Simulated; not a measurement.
The system is HfS2.

```
CELL_PARAMETERS angstrom
3.63966 0.00000 0.00000
-1.81983 3.15204 0.00000
0.00000 0.00000 6.05556
ATOMIC_POSITIONS crystal
Hf 0.00000 0.00000 0.00000
S 0.33333 0.66667 0.23605
S 0.66667 0.33333 0.76395
```

The cell is a database's computed one.

Program: an electronic-structure code. Alike in all runs: task single point; level HSE06 form with a typed share of exact exchange; potentials or basis built-in PAW; no spin polarisation; cell as given; k mesh 4 × 4 × 3; cutoff (eV) 420; smearing fermi-dirac 0.05 eV; the mesh is coarse, so values aren't converged.

Q: Order these runs on this cell by their band gap on the k mesh, lowest first.
A. screening (1/Å) 0.1
B. screening (1/Å) 0.15
C. screening (1/Å) 0.3

A: C (1.91 eV), B (2.26 eV), A (2.42 eV).

Caveats: all runs use coarse meshes; odd divisions of the mesh miss points on the zone boundary, where band edges often lie, so the gap on the mesh can be too wide; spin-orbit coupling is left out, which moves the levels of the heavy elements.

A k mesh can miss the band edges.

Timing: 3 timed runs behind this (inputs of 3 atoms) took 17 s of wall time each, on 2 threads of Arm Neoverse V2. Launch command: `dft run input.yaml --threads 2 --pin off --max-ram 5632MiB --backend cpu --events-out ev --progress --plain --runs-dir out`. The hosts were shared with other jobs. The program was a development build.
